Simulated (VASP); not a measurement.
# LiCl: A learned difference between two levels of theory, by structures for the difference

LiCl, P6_3mc (no. 186), 16 atoms in the cell. PBE, delta-learned machine-learned force field; PAW potentials Cl, Li (PBE set).

| Structures for the difference | Force error with the learned difference (meV/Å) | Force error of the base level alone (meV/Å) | Time for a frame with the difference (s) | Time for a frame at the target level (s) |
|---|---|---|---|---|
| 8 | 3.2 | 16.5 | 13.1 | 43.4 |
| 30 | 2.3 | 16.5 | 16.0 | 55.3 |

Limits: this is another structure than the stable one of the compound.

## Input of the first row

INCAR.step1:
```
PREC = Normal
ENCUT = 340
EDIFF = 1E-6
ISMEAR = 0
SIGMA = 0.05
ALGO = Normal
LREAL = Auto
LASPH = T
NELM = 80
NELMIN = 4
LWAVE = F
LCHARG = F
GGA = PE
KPAR = 4
IBRION = 11
ISIF = 2
NSW = 8
ISYM = 0
```

INCAR.step2, as INCAR.step1 but for:
```
- GGA = PE
+ METAGGA = R2SCAN
+ LMIXTAU = T
```

INCAR.step3:
```
ML_LMLFF = T
ML_MODE = select
ML_ICRITERIA = 0
ML_CTIFOR = 0.002
LWAVE = F
LCHARG = F
```

INCAR.step4:
```
ML_LMLFF = T
ML_MODE = refit
LWAVE = F
LCHARG = F
```

INCAR.step7:
```
PREC = Normal
ENCUT = 340
EDIFF = 1E-6
ISMEAR = 0
SIGMA = 0.05
ALGO = Normal
LREAL = Auto
LASPH = T
NELM = 80
NELMIN = 4
LWAVE = F
LCHARG = F
GGA = PE
KPAR = 4
IBRION = 11
ISIF = 2
NSW = 8
ISYM = 0
ML_LMLFF = T
ML_MODE = delta
ML_OUTPUT_MODE = 1
```

KPOINTS.step1:
```
k-points
0
Gamma
  2 2 2
```

KPOINTS.step3:
```
k-points
0
Gamma
  1 1 1
```

POSCAR.fr.step1:
```
  0.166668932768    0.310498690762    0.988445689982
  0.138405019031    0.832591695986    0.012667963728
  0.631667535672    0.288917325597    0.972754604476
  0.658496898682    0.803012407595    0.987617281903
  0.325412492368    0.123441056758    0.484595877239
  0.306424958745    0.636068349923    0.500572677411
  0.841502685873    0.153031070015    0.521335633460
  0.810707767293    0.634499002501    0.484065823138
  0.147421193979    0.318356901188    0.372507386240
  0.135193689957    0.782806756149    0.369410782738
  0.654224052790    0.295578855726    0.359747184998
  0.684714849801    0.855601453850    0.362515029811
  0.316250104016    0.149311778793    0.850458845281
  0.321127274503    0.685559477721    0.884984374083
  0.832985589376    0.142338171446    0.894432958889
  0.801716984345    0.630529336099    0.876934702853

  0.050090095515    0.294238201406    0.984698744402
  0.104671950624    0.823195202223    0.003801747720
  0.568618329099    0.316657077920    0.997179150555
  0.579719708015    0.816002043286    0.976001726984
  0.213687040589    0.116881031552    0.497398885716
  0.215986110191    0.601737597246    0.508242419142
  0.723601776825    0.131336805741    0.487587312934
  0.724362792523    0.634790409657    0.504675281200
  0.059440798591    0.296347422557    0.332438830902
  0.069638912341    0.794249552262    0.368230553847
  0.570289736069    0.316813562106    0.377249258820
  0.560026815531    0.796727125882    0.371190604174
  0.250942482779    0.119356428899    0.850643390182
  0.237602037138    0.609935962694    0.901831467875
  0.720840534206    0.148534133432    0.861411420746
  0.751459187117    0.651936257874    0.896840774904

  0.044686258964    0.306033177497    0.977312569772
  0.133998786659    0.841737744161    0.995311270245
  0.580018262797    0.314728352731    0.993018727749
  0.570316395992    0.770249280355    0.982207072952
  0.203325687082    0.129983773091    0.506695857902
  0.240113085631    0.645178574373    0.483596920735
  0.731899860358    0.142293960271    0.459783672618
  0.739305256682    0.613611484137    0.463290899694
  0.049411359735    0.310146568131    0.340670289819
  0.085895864898    0.834245767478    0.361659034508
  0.522327192022    0.267017885241    0.390074533419
  0.563300329751    0.784760682454    0.349849644260
  0.220020299930    0.138722857885    0.858506177445
  0.265357255311    0.639929812875    0.840608558127
  0.723186554511    0.122057306969    0.871763866109
  0.784207040368    0.649855973980    0.842498104727

  0.066292711628    0.334532407936    0.035222113350
  0.102133000385    0.828677539297    0.040939469587
  0.571452982147    0.321222830918    0.011105767373
  0.534700651191    0.788685483423    0.986093356005
  0.238836595364    0.155222220077    0.516393756153
  0.283611343021    0.670867322923    0.510592619499
  0.734620295071    0.119723689603    0.508190724089
  0.772818549206    0.649511497644    0.569131053154
  0.100098427671    0.328450123788    0.387547436475
  0.112423124060    0.826298664188    0.388574941771
  0.585149753150    0.313480276409    0.375374114542
  0.602569169008    0.812836384614    0.420944805735
  0.228368813425    0.156438107620    0.892388337472
  0.200465039221    0.619080986543    0.871712323740
  0.716723979389    0.129958273875    0.898106433796
  0.773302536595    0.689318491496    0.920940955804

  0.063534547100    0.307416550242    0.054752418273
  0.100859390135    0.825355128540    0.077318873546
  0.585887393518    0.347335588707    0.035163806986
  0.595316100414    0.822936864453    0.063792022943
  0.261082402661    0.139730987044    0.604249496408
  0.283421908897    0.664923767208    0.567201966328
  0.774149319127    0.179549747785    0.598844221161
  0.807153150648    0.659638501699    0.563151279132
  0.095013770113    0.337903458746    0.465145675444
  0.130701359489    0.822966591584    0.459629920057
  0.600547498177    0.321128618504    0.448534712852
  0.675200765572    0.878852485489    0.442152744011
  0.250241169902    0.167789843704    0.954282283021
  0.224497840026    0.626819771137    0.937038106899
  0.740834964557    0.169819384529    0.955842845096
  0.781589192418    0.688789338449    0.940674517522

  0.099915538343    0.319164412520    0.122816417924
  0.094153443593    0.825673520175    0.135145308032
  0.627110371036    0.361630350421    0.155729910450
  0.586823823462    0.827495935275    0.060171181954
  0.303414770646    0.157763586263    0.647640733460
  0.240863706201    0.644423206319    0.615449219383
  0.752357335157    0.150345943480    0.624487851763
  0.792662838931    0.673300067484    0.622848505178
  0.064346867452    0.257739982734    0.542894959725
  0.144563251571    0.841540501450    0.493172412965
  0.670960136218    0.371968930255    0.522997572896
  0.571436723894    0.806121482151    0.687592298573
  0.305326693612    0.159902065420    0.010665944918
  0.254826181819    0.651011525906    0.983635583646
  0.769358985667    0.162749450248    0.048541485523
  0.774294756968    0.689900440491    0.988780206717

  0.070870708400    0.317731306265    0.144960168618
  0.135204681658    0.917404055496    0.120168534461
  0.656012455469    0.385894497108    0.132154064013
  0.596862944272    0.827672342504    0.116006177019
  0.330508589812    0.268459215264    0.638422383604
  0.272089316838    0.736883560806    0.602984534272
  0.747701878120    0.187352734106    0.660584253999
  0.795386450227    0.731552679624    0.618267774886
  0.068002624873    0.372714562288    0.507232287662
  0.142645902150    0.952640794586    0.517616559918
  0.683075091194    0.417784871474    0.514261503199
  0.590577407708    0.872375993297    0.462428119822
  0.320739963344    0.275845377570    0.046934561062
  0.300469899428    0.729850833522    0.962931631464
  0.752597014868    0.175045577866    0.025926095895
  0.835763555279    0.754489662314    0.983986249091
```

POSCAR.fr.step2:
```
  0.166668932768    0.310498690762    0.988445689982
  0.138405019031    0.832591695986    0.012667963728
  0.631667535672    0.288917325597    0.972754604476
  0.658496898682    0.803012407595    0.987617281903
  0.325412492368    0.123441056758    0.484595877239
  0.306424958745    0.636068349923    0.500572677411
  0.841502685873    0.153031070015    0.521335633460
  0.810707767293    0.634499002501    0.484065823138
  0.147421193979    0.318356901188    0.372507386240
  0.135193689957    0.782806756149    0.369410782738
  0.654224052790    0.295578855726    0.359747184998
  0.684714849801    0.855601453850    0.362515029811
  0.316250104016    0.149311778793    0.850458845281
  0.321127274503    0.685559477721    0.884984374083
  0.832985589376    0.142338171446    0.894432958889
  0.801716984345    0.630529336099    0.876934702853

  0.050090095515    0.294238201406    0.984698744402
  0.104671950624    0.823195202223    0.003801747720
  0.568618329099    0.316657077920    0.997179150555
  0.579719708015    0.816002043286    0.976001726984
  0.213687040589    0.116881031552    0.497398885716
  0.215986110191    0.601737597246    0.508242419142
  0.723601776825    0.131336805741    0.487587312934
  0.724362792523    0.634790409657    0.504675281200
  0.059440798591    0.296347422557    0.332438830902
  0.069638912341    0.794249552262    0.368230553847
  0.570289736069    0.316813562106    0.377249258820
  0.560026815531    0.796727125882    0.371190604174
  0.250942482779    0.119356428899    0.850643390182
  0.237602037138    0.609935962694    0.901831467875
  0.720840534206    0.148534133432    0.861411420746
  0.751459187117    0.651936257874    0.896840774904

  0.044686258964    0.306033177497    0.977312569772
  0.133998786659    0.841737744161    0.995311270245
  0.580018262797    0.314728352731    0.993018727749
  0.570316395992    0.770249280355    0.982207072952
  0.203325687082    0.129983773091    0.506695857902
  0.240113085631    0.645178574373    0.483596920735
  0.731899860358    0.142293960271    0.459783672618
  0.739305256682    0.613611484137    0.463290899694
  0.049411359735    0.310146568131    0.340670289819
  0.085895864898    0.834245767478    0.361659034508
  0.522327192022    0.267017885241    0.390074533419
  0.563300329751    0.784760682454    0.349849644260
  0.220020299930    0.138722857885    0.858506177445
  0.265357255311    0.639929812875    0.840608558127
  0.723186554511    0.122057306969    0.871763866109
  0.784207040368    0.649855973980    0.842498104727

  0.066292711628    0.334532407936    0.035222113350
  0.102133000385    0.828677539297    0.040939469587
  0.571452982147    0.321222830918    0.011105767373
  0.534700651191    0.788685483423    0.986093356005
  0.238836595364    0.155222220077    0.516393756153
  0.283611343021    0.670867322923    0.510592619499
  0.734620295071    0.119723689603    0.508190724089
  0.772818549206    0.649511497644    0.569131053154
  0.100098427671    0.328450123788    0.387547436475
  0.112423124060    0.826298664188    0.388574941771
  0.585149753150    0.313480276409    0.375374114542
  0.602569169008    0.812836384614    0.420944805735
  0.228368813425    0.156438107620    0.892388337472
  0.200465039221    0.619080986543    0.871712323740
  0.716723979389    0.129958273875    0.898106433796
  0.773302536595    0.689318491496    0.920940955804

  0.063534547100    0.307416550242    0.054752418273
  0.100859390135    0.825355128540    0.077318873546
  0.585887393518    0.347335588707    0.035163806986
  0.595316100414    0.822936864453    0.063792022943
  0.261082402661    0.139730987044    0.604249496408
  0.283421908897    0.664923767208    0.567201966328
  0.774149319127    0.179549747785    0.598844221161
  0.807153150648    0.659638501699    0.563151279132
  0.095013770113    0.337903458746    0.465145675444
  0.130701359489    0.822966591584    0.459629920057
  0.600547498177    0.321128618504    0.448534712852
  0.675200765572    0.878852485489    0.442152744011
  0.250241169902    0.167789843704    0.954282283021
  0.224497840026    0.626819771137    0.937038106899
  0.740834964557    0.169819384529    0.955842845096
  0.781589192418    0.688789338449    0.940674517522

  0.099915538343    0.319164412520    0.122816417924
  0.094153443593    0.825673520175    0.135145308032
  0.627110371036    0.361630350421    0.155729910450
  0.586823823462    0.827495935275    0.060171181954
  0.303414770646    0.157763586263    0.647640733460
  0.240863706201    0.644423206319    0.615449219383
  0.752357335157    0.150345943480    0.624487851763
  0.792662838931    0.673300067484    0.622848505178
  0.064346867452    0.257739982734    0.542894959725
  0.144563251571    0.841540501450    0.493172412965
  0.670960136218    0.371968930255    0.522997572896
  0.571436723894    0.806121482151    0.687592298573
  0.305326693612    0.159902065420    0.010665944918
  0.254826181819    0.651011525906    0.983635583646
  0.769358985667    0.162749450248    0.048541485523
  0.774294756968    0.689900440491    0.988780206717

  0.070870708400    0.317731306265    0.144960168618
  0.135204681658    0.917404055496    0.120168534461
  0.656012455469    0.385894497108    0.132154064013
  0.596862944272    0.827672342504    0.116006177019
  0.330508589812    0.268459215264    0.638422383604
  0.272089316838    0.736883560806    0.602984534272
  0.747701878120    0.187352734106    0.660584253999
  0.795386450227    0.731552679624    0.618267774886
  0.068002624873    0.372714562288    0.507232287662
  0.142645902150    0.952640794586    0.517616559918
  0.683075091194    0.417784871474    0.514261503199
  0.590577407708    0.872375993297    0.462428119822
  0.320739963344    0.275845377570    0.046934561062
  0.300469899428    0.729850833522    0.962931631464
  0.752597014868    0.175045577866    0.025926095895
  0.835763555279    0.754489662314    0.983986249091
```

6 further input files aren't shown.

Commands (each step's output is kept before the next begins):
```
cat potpaw_PBE.64/Cl/POTCAR potpaw_PBE.64/Li/POTCAR > POTCAR
# POSCAR.fr: 7 further structures after the one in POSCAR, taken evenly from ML_AB
cp INCAR.step1 INCAR
cp KPOINTS.step1 KPOINTS
cp POSCAR.step1 POSCAR
mpirun -np 4 vasp_std < POSCAR.fr > vasp.out
# POSCAR.fr: 7 further structures after the one in POSCAR, taken evenly from ML_AB
cp INCAR.step2 INCAR
mpirun -np 4 vasp_std < POSCAR.fr > vasp.out
# ML_AB written from the two interactive runs: energies, forces and stresses of the target level less those of the base level
cp INCAR.step3 INCAR
cp KPOINTS.step3 KPOINTS
cp POSCAR.step3 POSCAR
mpirun -np 4 vasp_gam > vasp.out
cp ML_ABN ML_AB
cp INCAR.step4 INCAR
mpirun -np 4 vasp_gam > vasp.out
# POSCAR.test: 7 further structures after the one in POSCAR, taken evenly from XDATCAR of a force-field run
cp INCAR.step1 INCAR
cp KPOINTS.step1 KPOINTS
cp POSCAR.step5 POSCAR
mpirun -np 4 vasp_std < POSCAR.test > vasp.out
# POSCAR.test: 7 further structures after the one in POSCAR, taken evenly from XDATCAR of a force-field run
cp INCAR.step2 INCAR
mpirun -np 4 vasp_std < POSCAR.test > vasp.out
cp ML_FFN ML_FF
# POSCAR.test: 7 further structures after the one in POSCAR, taken evenly from XDATCAR of a force-field run
cp INCAR.step7 INCAR
mpirun -np 4 vasp_std < POSCAR.test > vasp.out
```

Changes of the last row against the first:
```
(steps 1 and 2)
- NSW = 8
+ NSW = 30
```

VASP 6.6.1 took 1106 s on 4 cores (Intel Xeon Platinum 8259CL @ 2.50GHz (Skylake/Cascade Lake)), a shared host.
